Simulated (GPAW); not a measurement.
## NbC (Niobocarbide): band structure with r2SCAN

NbC (Niobocarbide):

```
CELL_PARAMETERS angstrom
0.00000 2.23455 2.23455
2.23455 0.00000 2.23455
2.23455 2.23455 0.00000
ATOMIC_POSITIONS crystal
Nb 0.00000 0.00000 0.00000
C 0.50000 0.50000 0.50000
```

| Item | Value |
| --- | --- |
| Program | GPAW 26.7.0 |
| Task | band structure |
| Functional | r2SCAN |
| Potentials or basis | GPAW PAW data sets (gpaw-data 1.2.1) |
| Cutoff | 800 eV |
| Basis | pw |
| k mesh | 10 × 10 × 10 |
| Occupations | fermi-dirac, width 0.05 eV |
| Spin | no spin polarisation |
| Maxiter | 150 |
| Band path | GXWKGLUWLK,UX |
| Band points | 100 |

```yaml
Pressure: 1.7 GPa
Band_gap_along_the_path: none (metal or under the smearing width)
```

Levels at the corners of the path, in eV from the Fermi level:
```
point  band 6  band 7  band 8  band 9  band 10  band 11
    Γ   -1.25   -1.25   -1.25   -0.26    -0.26    -0.26
    X   -4.16   -4.05   -1.42   -1.42     2.05     3.43
    W   -4.88   -4.53   -4.53    1.69     1.69     3.44
    K   -5.32   -4.40   -3.71   -0.23     2.68     3.65
    Γ   -1.25   -1.25   -1.25   -0.26    -0.26    -0.26
    L   -7.81   -5.39   -5.39    2.31     2.31     3.84
    U   -5.32   -4.40   -3.71   -0.23     2.68     3.65
    W   -4.88   -4.53   -4.53    1.69     1.69     3.44
    L   -7.81   -5.39   -5.39    2.31     2.31     3.84
    K   -5.32   -4.40   -3.71   -0.23     2.68     3.65
    U   -5.32   -4.40   -3.71   -0.23     2.68     3.65
    X   -4.16   -4.05   -1.42   -1.42     2.05     3.43
```

Run time: 2.6 min on 1 thread of Arm Neoverse V1, with other jobs on the host, peak memory 0.39 GiB.

Caveat: the PAW data sets were made with another functional, which shifts forces and pressure a little.
